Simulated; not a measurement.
## Could BaP₂Rh₂ exist in this structure?

Plane-wave DFT with scalar-relativistic PAW potentials. The crystal relaxes under PBEsol to I4/mmm with a = 3.908 Å, c = 12.545 Å, 19.16 Å³/atom. No spin polarisation.

```
Ba P Rh
1.0
    -1.95410    1.95410    6.27270
     1.95410   -1.95410    6.27270
     1.95410    1.95410   -6.27270
Ba P Rh
1 2 2
Direct
  0.00000 0.00000 0.00000
  0.64794 0.64794 0.00000
  0.35206 0.35206 0.00000
  0.75000 0.25000 0.50000
  0.25000 0.75000 0.50000
```

Problem. Test it against the elements, against displacements at the zone centre and against strain.

Solution.
- Energy over the elements: -1.035 eV/atom (PBEsol, standard states in the same functional, gases uncorrected)
- Optical modes at Γ: all 12 real, 81 to 377 cm⁻¹ (PBEsol, no gap at this level, so no LO-TO term)
- Least eigenvalue of the elastic tensor: 37 GPa (PBEsol, smearing 0.15 eV on a cell relaxed with it; where the run has no gap this value hangs on mesh and smearing)

It passes all three tests. So it is a local minimum against everything tried and bound against the elements. Modes at other wave vectors, other structures and decomposition into other compounds weren't tested here.

Spin-orbit coupling is left out, which matters for the bands of heavy elements.

Cost: 6 timed runs behind this took 2 s to 15 min of wall time each (median 49 s), on 1 to 4 threads of Intel Xeon Platinum 8488C (Sapphire Rapids), where recorded. Among them: PBEsol cell relaxation, 92 s on 2 threads; PBEsol elastic-constant run, 15 min on 2 threads. Each time covers all that its run computed. Some hosts were shared with other jobs. The program was a development build.
